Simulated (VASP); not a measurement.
# BeSe (F-43m) in VASP: a series of runs, part 2 of 2

VASP 6.6.1. Earlier steps stand in the parts before.

## Step 3: Single point, PBE

INCAR reads:

```
SYSTEM = BeSe
PREC = Accurate
ENCUT = 550
EDIFF = 1E-6
ISMEAR = 0
SIGMA = 0.05
LREAL = .False.
LASPH = .True.
NELM = 60
ALGO = Normal
ISIF = 2
LWAVE = .False.
LCHARG = .False.
GGA = PE
NBANDS = 11
```

KPOINTS reads:

```
Automatic mesh
0
Gamma
  9 9 9
  0 0 0
```

POSCAR reads:

```
BeSe
3.585
    0.000000000000      0.707112970711      0.707112970711
    0.707112970711      0.000000000000      0.707112970711
    0.707112970711      0.707112970711      0.000000000000
Se Be
1 1
Direct
    0.7500000000      0.7500000000      0.7500000000
    0.0000000000      0.0000000000      0.0000000000
```

Potentials or basis: VASP PAW PBE potentials, release 64 (Se_GW, Be_GW).

Run with:

```
> cat potpaw_PBE.64/Se_GW/POTCAR potpaw_PBE.64/Be_GW/POTCAR > POTCAR
> mpirun -np 1 vasp_std > vasp.out
```

OUTCAR:

```text
SYSTEM = BeSe
   PREC = Accurate
   ENCUT = 550
   EDIFF = 1E-6
   ISMEAR = 0
   LREAL = .False.
   LASPH = .True.
   NELM = 60
   ISIF = 2
   GGA = PE

 ion  position               nearest neighbor table
   1  0.750  0.750  0.750-   2 2.20   2 2.20   2 2.20   2 2.20
   2  0.000  0.000  0.000-   1 2.20   1 2.20   1 2.20   1 2.20

  LATTYP: Found a face centered cubic cell.
 ALAT       =     5.0700000000

  Lattice vectors:

 A1 = (   0.0000000000,   2.5350000000,   2.5350000000)
 A2 = (   2.5350000000,   0.0000000000,   2.5350000000)
 A3 = (   2.5350000000,   2.5350000000,   0.0000000000)

Analysis of symmetry for initial positions (statically):
=====================================================================
 Subroutine PRICEL returns:
 Original cell was already a primitive cell.

 Routine SETGRP: Setting up the symmetry group for a
 face centered cubic supercell.

 Subroutine GETGRP returns: Found 24 space group operations
 (whereof 24 operations were pure point group operations)
 out of a pool of 48 trial point group operations.

The static configuration has the point symmetry T_d .

Analysis of symmetry for dynamics (positions and initial velocities):
[... 172 lines left out ...]
      4       3.4286      2.00000
      5       8.0986      0.00000
      6       8.4270      0.00000
      7       8.4270      0.00000
      8       8.4270      0.00000
      9      15.6860      0.00000
     10      16.0751      0.00000
     11      16.0751      0.00000
[... 309 lines left out ...]
 k-point    24 :       0.4444    0.4444    0.0000
  band No.  band energies     occupation
      1      -8.7917      2.00000
      2      -1.7427      2.00000
      3       0.6656      2.00000
      4       0.6656      2.00000
      5       6.0324      0.00000
      6       7.6759      0.00000
      7      15.1064      0.00000
      8      15.1064      0.00000
      9      17.8576      0.00000
     10      19.0502      0.00000
     11      19.9733      0.00000

 [... further k-points ...]

------------------------ aborting loop because EDIFF is reached ----------------------------------------

  FORCE on cell =-STRESS in cart. coord.  units (eV):
  Direction    XX          YY          ZZ          XY          YZ          ZX
  --------------------------------------------------------------------------------------
  -------------------------------------------------------------------------------------
  Total        1.1393143      1.1393143      1.1393143      0.0000000     -0.0000000     -0.0000000
  in kB       56.0260820     56.0260820     56.0260820      0.0000000     -0.0000000     -0.0000000
  external PRESSURE =      56.0260820 kB  Pullay stress =       0.0000000 kB

 VOLUME and BASIS-vectors are now :
 -----------------------------------------------------------------------------
  energy-cutoff  :      550.00
  volume of cell :       32.58
      direct lattice vectors                 reciprocal lattice vectors
     0.000000000  2.535000000  2.535000000    -0.197238659  0.197238659  0.197238659
     2.535000000  0.000000000  2.535000000     0.197238659 -0.197238659  0.197238659
     2.535000000  2.535000000  0.000000000     0.197238659  0.197238659 -0.197238659

 POSITION                                       TOTAL-FORCE (eV/Angst)
 -----------------------------------------------------------------------------------
      3.80250      3.80250      3.80250        -0.000000     -0.000000     -0.000000
      0.00000      0.00000      0.00000         0.000000      0.000000      0.000000
 -----------------------------------------------------------------------------------
    total drift:                               -0.000000     -0.000000     -0.000000

  FREE ENERGIE OF THE ION-ELECTRON SYSTEM (eV)
  ---------------------------------------------------
  free  energy   TOTEN  =        -8.7709653546 eV

  energy  without entropy=       -8.7709653546  energy(sigma->0) =       -8.77096535
```

Wall time 8.6 s (1 thread of AMD EPYC 9R45 (Zen 5), shared host); peak memory 0.13 GiB.

Results:

| Item | Value |
| --- | --- |
| Free energy | -8.7710 eV |
| Pressure | 5.6 GPa |
| Band gap on the k mesh | 2.60 eV, indirect (least direct gap 4.67 eV) |

Caveat: an odd mesh through Γ misses points on the zone boundary, where band edges often lie.

## Step 4: Single point, PBE

run.py reads:

```python
from ase.calculators.vasp import Vasp
from ase.dft.bandgap import bandgap
from ase.io import read

atoms = read('POSCAR')
calc = Vasp(
    directory='calc',
    xc='pbe',
    pp='PBE',
    setups={'base': 'minimal', 'Se': '_GW', 'Be': '_GW'},
    prec='Accurate',
    encut=550,
    ediff=1e-07,
    ismear=0,
    sigma=0.05,
    lreal=False,
    lasph=True,
    nelm=80,
    algo='Normal',
    isif=2,
    lwave=False,
    lcharg=True,
    lelf=True,
    lvhar=True,
    kpts=[9, 9, 9],
    gamma=True,
    nbands=11,
)
atoms.calc = calc

print('energy (eV):', atoms.get_potential_energy())
print('free energy (eV):', atoms.get_potential_energy(force_consistent=True))
print('forces (eV/A):')
print(atoms.get_forces())
print('stress (eV/A^3, Voigt):', atoms.get_stress())
print('Fermi level (eV):', calc.get_fermi_level())
gap, top, bottom = bandgap(calc)
print('band gap (eV):', gap, 'from (spin, k, band)', top, 'to', bottom)
```

POSCAR reads:

```
BeSe
1.0
    0.0000000000      2.5350000000      2.5350000000
    2.5350000000      0.0000000000      2.5350000000
    2.5350000000      2.5350000000      0.0000000000
Se Be
1 1
Direct
    0.7500000000      0.7500000000      0.7500000000
    0.0000000000      0.0000000000      0.0000000000
```

Run with:

```
> python run.py
```

It took 10 s on 1 thread of AMD EPYC 9R45 (Zen 5), shared host; peak memory 0.13 GiB.

The run converged. Its results:

- Free energy: -8.7710 eV
- Pressure: 5.6 GPa
- Band gap on the k mesh: 2.60 eV, indirect (least direct gap 4.67 eV)

Levels at points of the mesh, in eV from the valence-band top:
| k point | band 1 | band 2 | band 3 | band 4 | band 5 | band 6 | band 7 | band 8 |
| --- | --- | --- | --- | --- | --- | --- | --- | --- |
| (0.00, 0.00, 0.00) | -14.09 | 0.00 | 0.00 | 0.00 | 4.67 | 5.00 | 5.00 | 5.00 |

Caveat: an odd mesh through Γ misses points on the zone boundary, where band edges often lie.

## Step 5: Relaxation of cell and atoms, BLYP, spin-orbit coupling, no magnetisation (atoms moved at random, drawn with an rms of 0.05 Å)

INCAR reads:

```
SYSTEM = BeSe
PREC = Accurate ; ENCUT = 600
EDIFF = 1E-7 ; ISMEAR = -1
SIGMA = 0.1 ; LREAL = .FALSE.
LASPH = .TRUE. ; NELM = 100
ALGO = Normal ; ISIF = 3
LWAVE = .FALSE. ; LCHARG = .FALSE.
MAGMOM = 0 0 0 0 0 0 ; LORBIT = 11
LSORBIT = .TRUE. ; GGA_COMPAT = .FALSE.
GGA = B5 ; ALDAX = 1.0
AGGAX = 1.0 ; AGGAC = 1.0
ALDAC = 0.0 ; IBRION = 2
NSW = 40 ; EDIFFG = -0.01
```

KPOINTS reads:

```
regular mesh
0
G
  7 7 7
  0 0 0
```

POSCAR reads:

```
BeSe
1.0
    0.0000000000      2.5350000000      2.5350000000
    2.5350000000      0.0000000000      2.5350000000
    2.5350000000      2.5350000000      0.0000000000
Se Be
1 1
Direct
    0.7471330000      0.7640250000      0.7361420000
    0.0007970000     -0.0062730000     -0.0013930000
```

Potentials or basis: VASP PAW PBE potentials, release 64 (Se, Be).

Run with:

```
> cat potpaw_PBE.64/Se/POTCAR potpaw_PBE.64/Be/POTCAR > POTCAR
> mpirun -np 1 vasp_ncl > vasp.out
```

Run time: 21 min. Hardware: 1 thread of AMD EPYC 9R45 (Zen 5), shared host; peak memory 0.5 GiB.

Results (log left out):

```yaml
Free_energy: -7.9857 eV
Relaxed_volume: 18.04 Å³/atom
Relaxed_cell: a = 3.709 Å, b = 3.709 Å, c = 3.709 Å, α = 59.99°, β = 60.00°, γ = 60.00°
Space_group_after_relaxing_to_0.05_Å: F-43m (No. 216)
Energy_gained_by_relaxing: 51.5 meV/atom
Ionic_steps: 8
Pressure_after_relaxing: 0.0 GPa
Valence_electrons_inside_the_program's_atomic_spheres: Se 3.98; Be 0.92
```

Step by step:
```
step  energy change (eV)  largest force (eV/Å)  pressure (GPa)  volume (Å³)
   1              0.0000                0.4773            8.87        32.58
   2             -0.0964                0.0768           -1.66        37.02
   3             -0.1008                0.1304           -0.12        36.16
   4             -0.1007                0.1254           -0.26        36.24
   5             -0.1024                0.0591           -0.18        36.19
   6             -0.1030                0.0113           -0.09        36.15
   7             -0.1030                0.0087           -0.10        36.15
   8             -0.1030                0.0020            0.03        36.08
```

Final structure:
```
Se Be
1.0
     0.00000    2.62296    2.62295
     2.62272    0.00036    2.62258
     2.62306    2.62292    0.00004
Se Be
1 1
Cartesian
  3.9246 3.9119 3.9417
  2.6131 5.2233 2.6303
```

Caveat: the PAW data sets were made with another functional, which shifts forces and pressure a little.

## Step 6: Overview

```tsv
task	level	potentials or basis	spin	cell	k mesh	cutoff (eV)	smearing	mesh quality	gap on the mesh (eV)	pressure (GPa)
single point	PBE	VASP PAW PBE potentials, release 64 (Se_GW, Be_GW)	off	as given	5 × 5 × 5	450	gaussian 0.02 eV	coarse	2.77	5.7
single point	PBE	VASP PAW PBE potentials, release 64 (Se_GW, Be_GW)	off	as given	9 × 9 × 9	550	gaussian 0.05 eV	not flagged	2.60	5.6
relaxation of cell and atoms	BLYP	VASP PAW PBE potentials, release 64 (Se, Be)	SOC, no magnetisation	relaxed from: atoms moved at random, drawn with an rms of 0.05 Å	7 × 7 × 7	600	fermi-dirac 0.1 eV	not flagged	-	0.0
```

Caveats: some runs use coarse meshes; an odd mesh through Γ misses points on the zone boundary, where band edges often lie (some runs); the PAW data sets were made with another functional, which shifts forces and pressure a little (some runs).

Absolute energies hang on the potentials; compare differences alone.
